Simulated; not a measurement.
# CaF₂, space group P4/mmm: an equation of state with a fit

Computed with the program's Python interface.

Typed at the interpreter:
```pycon
>>> import dft as az
>>> import numpy as np
>>> from pymatgen.analysis.eos import EOS
>>> vectors0 = np.array([
...     [3.749573, 0.0, 0.0],
...     [0.0, 3.749573, 0.0],
...     [0.0, 0.0, 3.022894],
... ])
>>> sites = [
...     ('Ca', (0.0, 0.0, 0.5)),
...     ('F', (0.0, 0.5, 0.0)),
...     ('F', (0.5, 0.0, 0.0)),
... ]
>>> def make_crystal(cell):
...     crystal = az.Crystal(lattice=az.Lattice.of(cell))
...     for symbol, position in sites:
...         crystal = crystal.atom(symbol, position)
...     return crystal
...
>>> # uniform scaling of the cell
>>> volumes, energies, pressures = [], [], []
>>> for scale in np.linspace(0.92, 1.08, 7):
...     cell = vectors0 * scale ** (1 / 3)
...     setup = (
...         make_crystal(cell).calculation()
...         .functional('r2scan')
...         .occupations('fixed')
...         .scf(max_iterations=80)
...         .basis(600)
...         .kpoints(5, 5, 6)
...         .stress()
...     )
...     rep = setup.run(threads=1, backend='cpu').report
...     volumes.append(abs(np.linalg.det(cell)) / len(sites))
...     energies.append(rep['free_energy_ev'] / len(sites))
...     pressures.append(np.trace(rep['stress_gpa']) / 3)
...     print(f'V = {volumes[-1]:8.4f} A^3/atom  F = {energies[-1]:.5f} eV/atom  P = {pressures[-1]:8.3f} GPa')
...
V =  13.0333 A^3/atom  F = -1149.12055 eV/atom  P =    3.903 GPa
V =  13.4110 A^3/atom  F = -1149.12636 eV/atom  P =    1.101 GPa
V =  13.7888 A^3/atom  F = -1149.12605 eV/atom  P =   -1.300 GPa
V =  14.1666 A^3/atom  F = -1149.12050 eV/atom  P =   -3.357 GPa
V =  14.5444 A^3/atom  F = -1149.11046 eV/atom  P =   -5.120 GPa
V =  14.9221 A^3/atom  F = -1149.09655 eV/atom  P =   -6.630 GPa
V =  15.2999 A^3/atom  F = -1149.07937 eV/atom  P =   -7.922 GPa
>>> for form in ['murnaghan', 'pourier_tarantola']:
...     fit = EOS(eos_name=form).fit(volumes, energies)
...     print(f'{form:18s} V0 {fit.v0:8.4f} A^3/atom  B0 {fit.b0_GPa:7.1f} GPa  B1 {fit.b1:5.2f}')
...
murnaghan          V0  13.5760 A^3/atom  B0    87.1 GPa  B1  4.76
pourier_tarantola  V0  13.5777 A^3/atom  B0    86.9 GPa  B1  4.36
```

A third-order Birch-Murnaghan fit through the 7 points (the script's own form differs a little) has its minimum at 13.58 Å³ an atom, 4.2 % below the typed cell, with a bulk modulus of 87 GPa and dB/dP = 4.6. From that minimum the energy rises by 6.4 meV an atom on the compressed side and 47.6 meV on the expanded side. The window is off centre, so dB/dP is rough.

What to keep in mind:
- The settings weren't tested for convergence.
- Shape and fractional positions are held along the curve, so the bulk modulus is an upper value where they are free to relax.
- Pressure is positive in compression.
- The structure comes from a database of computed cells and needn't be a stable or known phase.
- Hardware and time: 12 s on 1 thread of Intel(R) Xeon(R) 6975P-C (Granite Rapids) (shared host), peak memory 0.59 GiB.

(Lines on the test bed's own set-up are left out of the output.)
